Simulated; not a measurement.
Set up this calculation, as the native input.

```
Task                : relaxation of cell and atoms
Functional          : BLYP
Potentials or basis : built-in PAW
Cutoff              : 420 eV (not typed: the program's choice for these potentials)
k mesh              : 7 × 7 × 4
Occupations         : fermi-dirac, width 0.05 eV
Spin                : no spin polarisation
```

The system is BiClO.

```xyz
6
Lattice="3.8855 0.0000 0.0000 0.0000 3.8855 0.0000 0.0000 0.0000 7.3489" Properties=species:S:1:pos:R:3 pbc="T T T"
Bi    0.0000    1.9428    4.9308
Bi    1.9428    0.0000    2.4181
Cl    1.9428    0.0000    6.2671
Cl    0.0000    1.9428    1.0818
O     1.9428    1.9428    3.6745
O     0.0000    0.0000    3.6745
```

One way to write it, as run:

input.yaml

```yaml
crystal:
  lattice:
    - [3.88551, 0.0, 0.0]
    - [0.0, 3.88551, 0.0]
    - [0.0, 0.0, 7.3489]
  atoms:
    - { symbol: Bi, position: [0.0, 0.5, 0.67096] }
    - { symbol: Bi, position: [0.5, 0.0, 0.32904] }
    - { symbol: Cl, position: [0.5, 0.0, 0.8528] }
    - { symbol: Cl, position: [0.0, 0.5, 0.1472] }
    - { symbol: O, position: [0.5, 0.5, 0.5] }
    - { symbol: O, position: [0.0, 0.0, 0.5] }
hamiltonian:
  xc: blyp
  pseudopotentials: { kind: paw }
kpoints:
  mp_grid: { grid: [7, 7, 4] }
scf:
  occupations: { method: fermi_dirac, width: 0.05 }
output:
  forces: true
  stress: true
relax:
  f_tol: 0.01
  max_steps: 40
  cell: { stress_tol: 0.05 }
```

Potentials or basis: built-in PAW.

Run with:

```console
$ dft run input.yaml --threads 2 --pin off --max-ram 5632MiB --backend cpu --events-out ev --progress --plain --runs-dir out
```

It gave:

* Relaxed volume: 26.72 Å³/atom
* Relaxed cell: a = 3.954 Å, b = 3.954 Å, c = 10.255 Å, α = 90.00°, β = 90.00°, γ = 90.00°
* Space group after relaxing (to 0.05 Å): P4/nmm (No. 129)
* Energy gained by relaxing: 62.3 meV/atom
* Ionic steps: 34
* Pressure after relaxing: 0.0 GPa
* Largest force after relaxing: 0.003 eV/Å
* Band gap on the k mesh: 2.71 eV

Caveat: the volume moved by over 15 %; odd divisions of the mesh miss points on the zone boundary, where band edges often lie, so the gap on the mesh can be too wide; the plane-wave basis is chosen anew once the cell has moved, so the energies of steps on either side of that aren't comparable; spin-orbit coupling is left out, which as a rule narrows the gap of such compounds by several tenths of an eV; this functional lacks dispersion, which binds the layers, so the pressure and a relaxed spacing across them are unreliable, and here the layers came unbound; the volume moved by +45 % from the deposited cell, more than functionals usually miss; the PAW data sets come from PBE, with cores solved anew for the run's functional, which leaves a small shift of forces and pressure.

Wall time 72 s on 2 threads of Intel(R) Xeon(R) 6975P-C (Granite Rapids) (shared host), peak memory 0.56 GiB.
